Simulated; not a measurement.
# Ni3C: one candidate structure, part 4 of 4

Where does Ni3C go from the start given, structure reported for this formula (R-3c, No. 167)?

DFT PBE, scalar-relativistic, plane waves, PAW.

## Step 5: Variant: basis.precision f64, hubbard.sites [{species: Ni, l: d, u_eff: 3.0}], hubbard.double_counting fll, eigensolver.kind davidson

The COD entry's cell or inner coordinates are ideal or old and differ from later refinements, so a difference from it is no clean test against experiment.

input.yaml

```yaml
crystal:
  lattice:
    - [2.2974632168, 1.3264410067, 4.3285025464]
    - [-2.2974632168, 1.3264410067, 4.3285025464]
    - [0.0, -2.6528820133, 4.3285025464]
  atoms:
    - { symbol: Ni, position: [0.579459327, 0.920540673, 0.25] }
    - { symbol: Ni, position: [0.25, 0.579459327, 0.920540673] }
    - { symbol: Ni, position: [0.920540673, 0.25, 0.579459327] }
    - { symbol: Ni, position: [0.420540673, 0.079459327, 0.75] }
    - { symbol: Ni, position: [0.75, 0.420540673, 0.079459327] }
    - { symbol: Ni, position: [0.079459327, 0.75, 0.420540673] }
    - { symbol: C, position: [0.0, 0.0, 0.0] }
    - { symbol: C, position: [0.5, 0.5, 0.5] }
basis:
  ecutwfc: 420
  precision: f64
kpoints:
  mp_grid: { grid: [12, 12, 12] }
hamiltonian:
  xc: pbe
  hubbard: { sites: [{ species: Ni, l: d, u_eff: 3.0 }], double_counting: fll }
scf:
  occupations: { method: gaussian, width: 0.1 }
  eigensolver: { kind: davidson }
output:
  forces: true
  eigenvalues: true
  stress: true
```

The run is started by

```sh
$ dft run input.yaml --threads 1 --pin off --max-ram 2560MiB --backend cpu --events-out ev --progress --plain --runs-dir out
```

Output, shortened:

```text
Warning: RAYON_NUM_THREADS=1 ignored (pool sized by the plan → 1); use --threads N
Ni: projections on atomic orbitals take those of the free atom [Ne] 3s2 3p6 3d8 4s2, of charge +0.00 (hamiltonian.pseudopotentials.projection_atoms); the dataset's partial waves leave at most 1.6e-6 of an orbital's norm unspanned inside its sphere
[...]
  atom   5  Ni     0.01824288    -0.03159760     0.00000000
  atom   6  Ni     0.01824288     0.03159760    -0.00000000
  atom   7  C      0.00000000     0.00000000    -0.00000000
  atom   8  C      0.00000000     0.00000000     0.00000000
[...]
--- Stress (GPa, compression-positive) ---
       -0.069122      -0.000000       0.000000
       -0.000000      -0.069122      -0.000000
        0.000000      -0.000000      -0.729904
  P = ⅓ Tr σ = -0.2894 GPa (-2.894 kbar)
--- Band table (eV; the first three rows and the last of 189) ---
[...]
Occupation matrices written to <dir>
```

It took 3.7 min on 1 thread of AMD EPYC 7R43 (Zen 3), shared host; peak memory 1.5 GiB.

```
    run     ending                                        energy change  pressure (GPa)  gap (eV)  force (eV/Å)  cycles     time
 step 4  converged                                                    0             0.0      0.00          0.00       -  6.5 min
variant  converged  +1.14 eV/atom (U changed: no physical gain or loss)            -0.3      0.00          0.04      10  3.7 min
```

Changing the arithmetic precision, Hubbard U and solver moves the energy by +1.14 eV/atom, and the pressure goes from 0.0 to -0.3 GPa and the largest force goes from 0.00 to 0.04 eV/Å. The U term adds an energy of its own, so the shift says nothing about which run is better.

## Step 6: Results

What follows sums up all 4 parts. Changes of volume or cell count from the first structure of part 1.

Formation energies count from the elements, computed with the same settings in runs not shown here.

| quantity | value |
| --- | --- |
| cell (conventional) | a = 4.595 Å, b = 4.595 Å, c = 12.986 Å, α = 90.00°, β = 90.00°, γ = 120.00° |
| space group | R-3c (No. 167) |
| volume | 9.89 Å³/atom |
| gap on the mesh | none (metal) |
| formation energy from the elements | +0.058 eV/atom |

**Reading.** The space group stayed R-3c, and from the first guess the volume went from 9.66 to 9.89 Å³/atom. The formation energy of +0.06 eV/atom is positive, so the elements lie lower than this structure; another structure of the compound can lie lower. A spin-polarised run here lost its starting moments, which speaks against magnetism, though one start doesn't rule it out.
